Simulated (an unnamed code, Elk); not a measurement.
## K: levels with and without spin–orbit coupling

```xyz
1
Lattice="-2.6180 2.6180 2.6180 2.6180 -2.6180 2.6180 2.6180 2.6180 -2.6180" Properties=species:S:1:pos:R:3 pbc="T T T"
K     0.0000    0.0000    0.0000
```

The structure is an experimental refinement, used without relaxation.

All numbers are computed: DFT, PBE, all-electron APW+lo, Dirac cores, scalar-relativistic bands (Elk 11.2.3 with local patches); DFT, PBE, all-electron APW+lo, Dirac cores, scalar-relativistic bands with second-variational spin-orbit coupling (Elk 11.2.3 with local patches).

Settings: a Γ-centred 8×8×8 k mesh, Fermi–Dirac smearing of 0.0816 eV, R·Kmax = 8 on the mean sphere radius, lmax = 10, no spin polarisation; local orbitals for empty d or f shells were added to the species files; the unnamed code's LAPW agrees with Elk's plain run of this crystal in finding no gap (where the two part, Elk's levels and gaps are left out).

Levels between -4 and 3 eV, each run counted from its own valence-band top where it has a gap, else its Fermi level. Scalar levels are listed once for both spins; with the coupling every spinor state is counted. Levels near the edges of the range can cross them.

(1) At P (0.250, 0.250, 0.250) the scalar-relativistic levels are 1.46 (×3). What are they with spin–orbit coupling?

Answers

(1) 1.45 (×2), 1.47 (×4).

Wall time: unnamed code, 2.4 s on one thread (processor not recorded). The unnamed code was a development build.
